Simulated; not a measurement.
Simulated. Plane-wave DFT: an element X is put into a periodic supercell of the crystal below and the atoms relax. X is one of the candidates, and is told by the neutral defect's formation energy over the elements (uncorrected), its moments where the run had spin, and its relaxed neighbours, eight at most.

```
cell
1.0
     0.0000    3.2455    3.2455
     3.2455    0.0000    3.2455
     3.2455    3.2455    0.0000
Cd Te
1 1
Direct
  0.0000 0.0000 0.0000
  0.2500 0.2500 0.2500
```

- host atoms in supercell: 32
- functional: PBEsol
- wave cutoff: 420 eV
- k mesh: 2, 2, 2
- k shift: 0.5, 0.5, 0.5 mesh steps
- gaussian smearing: 0.02 eV
- start displacement: 0 angstrom
- electrons started on: no chosen atoms
- candidate elements: N, Cl, Sc, Fe, Ba, Pb
- found formation energy: -1.436 eV
- found largest move from host sites: 0.427 angstrom

| supercell vector | supercell times a (host cell vectors) | supercell times b (host cell vectors) | supercell times c (host cell vectors) |
| --- | --- | --- | --- |
| A | 1 | -3 | 1 |
| B | -3 | 1 | 1 |
| C | 1 | 1 | -3 |

```tsv
change element	change kind	change place a (host cell vectors)	change place b (host cell vectors)	change place c (host cell vectors)
X	on Cd	0	1	-2
```

```
found neighbour element  found neighbour distance (angstrom)
                     Te                                3.238
                     Te                                3.238
                     Te                                3.238
                     Te                                3.238
```

Which element is X?

Ba.

Caveats: the atoms kept the symmetry of the start, so a distorted state could lie lower; the supercell is small.

Timing: 4 timed runs behind this (inputs of 2 to 32 atoms) took 1.8 s to 1.9 min of wall time each, on 8 threads of Arm Neoverse V2. Of these: PBEsol cell relaxation (2 atoms), 3.5 s; PBEsol single point (32 atoms), 17 s; PBEsol relaxation (32 atoms), 1.9 min. Launch command: `dft run input.yaml --threads 8 --pin off --max-ram 16384MiB --backend cpu --events-out ev --progress --plain --runs-dir out`. Each time covers all that its run computed. The machines were shared, so the times are rough. The program was a development build.
